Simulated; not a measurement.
# CuAgO2: the cost of one run

Program: an electronic-structure code. Level of theory: DFT, levels as named, plane waves, PAW. These are calculated values, not measurements.

**1. The system as given**

It takes space group P2_1/c (No. 14, monoclinic). Conventional cell: a = 5.866 Å, b = 2.806 Å, c = 6.077 Å, α = 90.00°, β = 108.11°, γ = 90.00°. Cu (site symmetry -1) has 4 O at 1.86 to 1.88 Å as nearest neighbours. Ag (site symmetry -1) has 2 O at 2.18 Å as nearest neighbours. O (site symmetry 1) is surrounded by 2 Cu at 1.86 to 1.88 Å and 1 Ag at 2.18 Å.

Coordinates:

```cif
data_structure
_symmetry_space_group_name_H-M 'P 1'
_symmetry_Int_Tables_number 1
_cell_length_a 5.8657
_cell_length_b 2.8062
_cell_length_c 6.0770
_cell_angle_alpha 90.000
_cell_angle_beta 108.106
_cell_angle_gamma 90.000
_cell_volume 95.08
loop_
_atom_site_label
_atom_site_type_symbol
_atom_site_fract_x
_atom_site_fract_y
_atom_site_fract_z
_atom_site_occupancy
Cu1 Cu 0.50000 0.00000 0.50000 1
Cu2 Cu 0.50000 0.50000 0.00000 1
Ag1 Ag 0.00000 0.00000 0.00000 1
Ag2 Ag 0.00000 0.50000 0.50000 1
O1 O 0.29690 0.50400 0.35610 1
O2 O 0.70310 0.00400 0.14390 1
O3 O 0.70310 0.49600 0.64390 1
O4 O 0.29690 0.99600 0.85610 1
```

**2. PBE: cell and atoms**

File input.yaml:

```yaml
crystal:
  lattice:
    - [5.8657, 0.0, 0.0]
    - [0.0, 2.8062, 0.0]
    - [-1.88858554, 0.0, 5.77608636]
  atoms:
    - { symbol: Cu, position: [0.5, 0.0, 0.5] }
    - { symbol: Cu, position: [0.5, 0.5, 0.0] }
    - { symbol: Ag, position: [0.0, 0.0, 0.0] }
    - { symbol: Ag, position: [0.0, 0.5, 0.5] }
    - { symbol: O, position: [0.2969, 0.504, 0.3561] }
    - { symbol: O, position: [0.7031, 0.004, 0.1439] }
    - { symbol: O, position: [0.7031, 0.496, 0.6439] }
    - { symbol: O, position: [0.2969, 0.996, 0.8561] }
  symmetry: { tolerance: 0.0003 }
hamiltonian:
  xc: pbe
  pseudopotentials: { kind: paw, paw: { folder: soft_1 } }
basis:
  ecutwfc: 420
magnetization:
  spin_polarized: false
scf:
  occupations: { method: fermi_dirac, width: 0.1 }
kpoints:
  mp_grid: { grid: [4, 7, 3], shift: [0, 0, 0] }
output:
  forces: true
  stress: true
  eigenvalues: true
relax:
  max_steps: 60
  cell: {}
```

Command:

```bash
$ dft run input.yaml --threads 2 --pin off --max-ram 5632MiB --backend cpu --events-out ev --progress --plain --runs-dir out
```

What time and memory should one allow on 2 threads of Intel Xeon Platinum 8375C at 2.90GHz (Ice Lake), shared host?

About 83 s, with a peak of 0.57 GiB.
